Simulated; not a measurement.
## PbSe with a Pb vacancy: gradients before and after relaxing the atoms

Start: a supercell of PbSe (rock salt type, Fm-3m) built from an entry of the Crystallography Open Database (COD), with all atoms left at the host's positions.

```
Pb Se
1.0
     0.00000    9.18195    9.18195
     9.18195    0.00000    9.18195
     9.18195    9.18195    0.00000
Pb Se
26 27
Direct
  0.00000 0.00000 0.33333
  0.00000 0.00000 0.66667
  0.00000 0.33333 0.00000
  0.00000 0.33333 0.33333
  0.00000 0.33333 0.66667
  0.00000 0.66667 0.00000
  0.00000 0.66667 0.33333
  0.00000 0.66667 0.66667
  0.33333 0.00000 0.00000
  0.33333 0.00000 0.33333
  0.33333 0.00000 0.66667
  0.33333 0.33333 0.00000
  0.33333 0.33333 0.33333
  0.33333 0.33333 0.66667
  0.33333 0.66667 0.00000
  0.33333 0.66667 0.33333
  0.33333 0.66667 0.66667
  0.66667 0.00000 0.00000
  0.66667 0.00000 0.33333
  0.66667 0.00000 0.66667
  0.66667 0.33333 0.00000
  0.66667 0.33333 0.33333
  0.66667 0.33333 0.66667
  0.66667 0.66667 0.00000
  0.66667 0.66667 0.33333
  0.66667 0.66667 0.66667
  0.16667 0.16667 0.16667
  0.16667 0.16667 0.50000
  0.16667 0.16667 0.83333
  0.16667 0.50000 0.16667
  0.16667 0.50000 0.50000
  0.16667 0.50000 0.83333
  0.16667 0.83333 0.16667
  0.16667 0.83333 0.50000
  0.16667 0.83333 0.83333
  0.50000 0.16667 0.16667
  0.50000 0.16667 0.50000
  0.50000 0.16667 0.83333
  0.50000 0.50000 0.16667
  0.50000 0.50000 0.50000
  0.50000 0.50000 0.83333
  0.50000 0.83333 0.16667
  0.50000 0.83333 0.50000
  0.50000 0.83333 0.83333
  0.83333 0.16667 0.16667
  0.83333 0.16667 0.50000
  0.83333 0.16667 0.83333
  0.83333 0.50000 0.16667
  0.83333 0.50000 0.50000
  0.83333 0.50000 0.83333
  0.83333 0.83333 0.16667
  0.83333 0.83333 0.50000
  0.83333 0.83333 0.83333
```

Atoms are numbered from 1 in the order listed; like atoms form one site, named after its first atom.

Method: Kohn–Sham DFT, PBE, plane waves and PAW, scalar-relativistic, 420 eV cutoff, Γ-centred 2×2×2 k-points, Fermi–Dirac smearing 0.01 eV, cell charge -2.

The largest force at the start is 0.39 eV/Å. Relaxing the ions at fixed cell moves them by 0.073 Å at most (atom 1, Pb) and 0.041 Å rms.

| site | atom | moved (Å) | first shell before | first shell after | V_zz before (10²¹ V/m²) | η before |
| --- | --- | --- | --- | --- | --- | --- |
| Pb1 | 1 | 0.073 | 6 Se at 3.06 Å | 6 Se at 3.01–3.09 Å | 4.44 | 0.35 |
| Pb4 | 4 | 0.023 | 6 Se at 3.06 Å | 6 Se at 3.05–3.06 Å | -0.016 | 0.00 |
| Pb14 | 14 | 0.022 | 6 Se at 3.06 Å | 6 Se at 3.02–3.08 Å | -9.88 | 0.00 |
| Se27 | 27 | 0.017 | 6 Pb at 3.06 Å | 6 Pb at 3.06–3.07 Å | -0.26 | 0.00 |
| Se29 | 29 | 0.024 | 5 Pb at 3.06 Å | 5 Pb at 3.01–3.02 Å | -9.52 | 0.00 |
| Se31 | 31 | 0.030 | 6 Pb at 3.06 Å | 6 Pb at 3.05–3.09 Å | 1.60 | 0.32 |

**Question.** How do the gradients change?

**Answer.** 

```tsv
site	atom	V_zz after	η after	change of V_zz
Pb1	1	3.18	0.65	-1.26
Pb4	4	0.15	0.00	+0.17
Pb14	14	-9.21	0.00	+0.67
Se27	27	0.93	0.00	+1.19
Se29	29	-9.96	0.00	-0.44
Se31	31	1.82	0.81	+0.22
```

The largest change of V_zz is on Pb1, from 4.44 to 3.18. In per cent, |V_zz| changes by -29 to -7 on Pb, +5 to +14 on Se (all sites that start above 0.5). Where |V_zz| stays above 0.1 and the axes keep their order, η moves most on Pb1, from 0.35 to 0.65. On Se31 V_xx and V_yy change places (or their axes turn by over 50°), so the two values of η hide a larger change. V_zz changes sign on Se27 (same axis). Sites without a gradient aren't listed.

The defect repeats with the cell of 53 atoms, so it feels its images: sites between two images don't show the values beside a lone defect, and zeros or small values of η there can come from the images' arrangement. A uniform background compensates the cell's charge. Spin–orbit coupling is left out, which by the program's warning shifts gradients at and beside heavy atoms such as Pb by some per cent, and by up to a factor of two. With a gap of 0.4 eV on this mesh, small gradients can still move by 0.1 × 10²¹ V/m² or more as the k-mesh gets denser.
Before: The neighbours have not yet relaxed around the defect (largest force 0.39 eV/Å), and relaxing can change the values around it severalfold.

Of two timed runs behind this (inputs of 53 atoms), the shorter took 2 min of wall time and the longer 4.2 min, on 4 threads of Arm Neoverse V1. Launch command: `dft run input.yaml --threads 4 --pin off --max-ram 10240MiB --backend cpu --events-out ev --progress --plain --runs-dir out`. The machines were shared, and the program was a development build.
